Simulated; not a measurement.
Runs of the program on InPt3 (Yixunite). The structure is cubic, space group Pm-3m (No. 221). Conventional cell: a = 3.988 Å, b = 3.988 Å, c = 3.988 Å, α = 90.00°, β = 90.00°, γ = 90.00°. Pt (site symmetry 4/mmm) has 8 Pt at 2.82 Å and 4 In at 2.82 Å as nearest neighbours. In (site symmetry m-3m) has 12 Pt at 2.82 Å as nearest neighbours.

| task | level | spin | cell | points for each segment of the path | gap on the mesh (eV) | pressure (GPa) | relaxed volume (Å³/atom) |
| --- | --- | --- | --- | --- | --- | --- | --- |
| relaxation of cell and atoms | PBEsol+D4 | off | relaxed | - | none | 0.0 | 15.67 |
| relaxation of cell and atoms | PBEsol+D3(BJ) | off | relaxed | - | none | 0.0 | 15.45 |
| relaxation of cell and atoms | PBEsol+D3(BJ)-ATM | off | relaxed | - | none | 0.0 | (a) |
| band structure | PBEsol | SOC, no magnetisation | as given | 14 | none | (b) | - |
| band structure | PBEsol | off | as given | 14 | none | 0.9 | - |
| relaxation of cell and atoms | PBEsol | off | relaxed | - | none | 0.0 | 15.92 |

Alike in all rows: potentials or basis built-in PAW; k mesh 7 × 7 × 7; cutoff (eV) 420; smearing fermi-dirac 0.05 eV.

Question: Estimate the missing entries.

Answer: (a) 15.57; (b) 0.8.

Caveats: the PAW data sets come from PBE, with cores solved anew for the run's functional, which leaves a small shift of forces and pressure; the plane-wave basis is chosen anew once the cell has moved, so the energies of steps on either side of that aren't comparable (some runs); pairwise dispersion overbinds metals, which lowers pressure and volume (some runs); spin-orbit coupling is left out, which moves the levels of the heavy elements (some runs).

A k mesh can miss the band edges, and rows without SOC leave out spin-orbit coupling on In, Pt.

A gap of «none» marks a metal or a gap under the smearing width.

Run times: 6 timed runs behind this (inputs of 4 atoms) took 6.5 to 53 s of wall time each (median 8 s), on 2 threads of Arm Neoverse V2. For example: PBEsol band structure, 6.5 s; PBEsol cell relaxation, 6.7 s; PBEsol+D3(BJ) cell relaxation, 7.7 s; PBEsol+D4 cell relaxation, 8.3 s; PBEsol band structure with spin-orbit coupling, 53 s. Launch command: `dft run input.yaml --threads 2 --pin off --max-ram 5632MiB --backend cpu --events-out ev --progress --plain --runs-dir out`. Each time covers all that its run computed. The hosts were shared with other jobs. The program was a development build.
